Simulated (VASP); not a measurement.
A calculation with VASP 6.6.1 of Tl2O (native input, structure from a POSCAR):

INCAR

```
SYSTEM = Tl2O
PREC = Accurate ; ENCUT = 520
EDIFF = 1E-6 ; ISMEAR = 0
SIGMA = 0.02 ; LREAL = .FALSE.
LASPH = .TRUE. ; NELM = 80
ALGO = Normal ; ISIF = 2
LWAVE = .FALSE. ; LCHARG = .FALSE.
GGA = PS
```

File KPOINTS:

```
regular mesh
0
G
  9 9 2
  0 0 0
```

File POSCAR:

```
Tl2O
1.0
    3.0660860718     -1.7732463181      0.0000000000
    3.0660860718      1.7732463181      0.0000000000
   -2.0510648873      0.0000000000     13.1407245881
Tl O
4 2
Cartesian
   -0.0350397499      0.0000000000     11.3762770531
    0.0253066012      0.0000000000      4.7839144266
    4.1161470062      0.0000000000      1.7644475350
    4.0558006551      0.0000000000      8.3568101615
    2.0074554931      0.0000000000      9.8645221040
    2.0736517632      0.0000000000      3.2762024841
```

Potentials or basis: VASP PAW PBE potentials, release 64 (Tl_d, O).

The run is started by

```bash
$ cat potpaw_PBE.64/Tl_d/POTCAR potpaw_PBE.64/O/POTCAR > POTCAR
$ mpirun -np 1 vasp_std > vasp.out
```

The cell comes from a database or a generator and needn't be the stable form of this composition.

**Question.** Write the same calculation in another form: ASE script, structure typed inline.

**Answer.** As run:

The input run.py:

```python
from ase import Atoms
from ase.calculators.vasp import Vasp
from ase.dft.bandgap import bandgap

atoms = Atoms(
    ['Tl', 'Tl', 'Tl', 'Tl', 'O', 'O'],
    cell=[[3.0660860718, -1.7732463181, 0.0], [3.0660860718, 1.7732463181, 0.0], [-2.0510648873, 0.0, 13.1407245881]],
    scaled_positions=[[0.28385081, 0.28385081, 0.86572677], [0.12589373, 0.12589373, 0.36405256], [0.71614919, 0.71614919, 0.13427323], [0.87410627, 0.87410627, 0.63594744], [0.5784501, 0.5784501, 0.75068327], [0.4215499, 0.4215499, 0.24931673]],
    pbc=True,
)
calc = Vasp(
    directory='calc',
    xc='pbesol',
    pp='PBE',
    setups='recommended',
    prec='Accurate',
    encut=520,
    ediff=1e-07,
    ismear=0,
    sigma=0.02,
    lreal=False,
    lasph=True,
    nelm=60,
    algo='Fast',
    isif=2,
    lwave=False,
    lcharg=True,
    lelf=True,
    lvhar=True,
    kpts=[9, 9, 2],
    gamma=True,
    nbands=41,
)
atoms.calc = calc

print('energy (eV):', atoms.get_potential_energy())
print('free energy (eV):', atoms.get_potential_energy(force_consistent=True))
print('forces (eV/A):')
print(atoms.get_forces())
print('stress (eV/A^3, Voigt):', atoms.get_stress())
print('Fermi level (eV):', calc.get_fermi_level())
gap, top, bottom = bandgap(calc)
print('band gap (eV):', gap, 'from (spin, k, band)', top, 'to', bottom)
```

Potentials or basis: VASP PAW PBE potentials, release 64 (Tl_d, O).

Command:

```console
$ python run.py
```

Both were run:

|  | native input, structure from a POSCAR | ASE script, structure typed inline |
| --- | --- | --- |
| Pressure | -1.4 GPa | -1.4 GPa |
| Largest force | 0.064 eV/Å | 0.064 eV/Å |
| Band gap on the k mesh | 0.55 eV, indirect (least direct gap 0.60 eV) | 0.55 eV, indirect (least direct gap 0.60 eV) |

Keys that steer only the numerical path or the files written may differ.

Caveat: the PAW data sets were made with another functional, which shifts forces and pressure a little; spin-orbit coupling is left out, which as a rule narrows the gap of such compounds by several tenths of an eV; an odd mesh through Γ misses points on the zone boundary, where band edges often lie.

Of two timed runs behind this (PBEsol single point; inputs of 6 atoms), the shorter took 8.5 min of wall time and the longer 9.4 min, on one MPI rank of AMD EPYC 7R43 (Zen 3). The hosts were shared with other jobs.
